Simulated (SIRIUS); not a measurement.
**Ga: equation of state with PBE**

Crystal: Ga.

```
CELL_PARAMETERS angstrom
-1.38440 1.38440 2.31122
1.38440 -1.38440 2.31122
1.38440 1.38440 -2.31122
ATOMIC_POSITIONS crystal
Ga 0.00000 0.00000 0.00000
```

This isn't the form of Ga at room conditions, which is orthorhombic.

```json
{
 "Program": "SIRIUS 7.12.0",
 "Task": "equation of state",
 "Functional": "PBE",
 "Potentials or basis": "all-electron FP-LAPW",
 "Cutoff": "167 eV",
 "Basis": "apw+lo standard",
 "k mesh": "13 × 13 × 13",
 "Occupations": "fermi-dirac, width 0.05 eV",
 "Spin": "no spin polarisation",
 "Muffin tin radii": "Ga 2.4 bohr",
 "Basis cutoff (gk_cutoff)": "3.5 1/bohr",
 "Cutoff of density and potential (pw_cutoff)": "20 1/bohr",
 "lmax of the basis": "10",
 "lmax of density and potential": "8",
 "Valence relativity": "iora",
 "Core states": "Ga 1s2s2p",
 "Local orbitals (radial functions)": "Ga 14",
 "Smallest sphere radius times basis cutoff": "8.4"
}
```

- Equilibrium volume: 18.79 Å³/atom (rough: see the caveat)
- Bulk modulus at fixed shape and positions: 50 GPa (rough)

Energy against volume, from the lowest point:
```tsv
volume (Å³/atom)	energy (meV/atom)
16.655	48.69
17.010	32.49
17.364	20.04
17.718	10.80
18.073	4.67
18.427	1.24
18.781	0.00
```

All runs of the series together: 2.9 min on 1 thread of Arm Neoverse V2, with other jobs on the host.

Caveat: the minimum lies near or beyond the end of the volumes run; the cell was scaled at fixed shape and fractional positions, which overstates the stiffness of a crystal with free parameters, most of all of layers and chains.
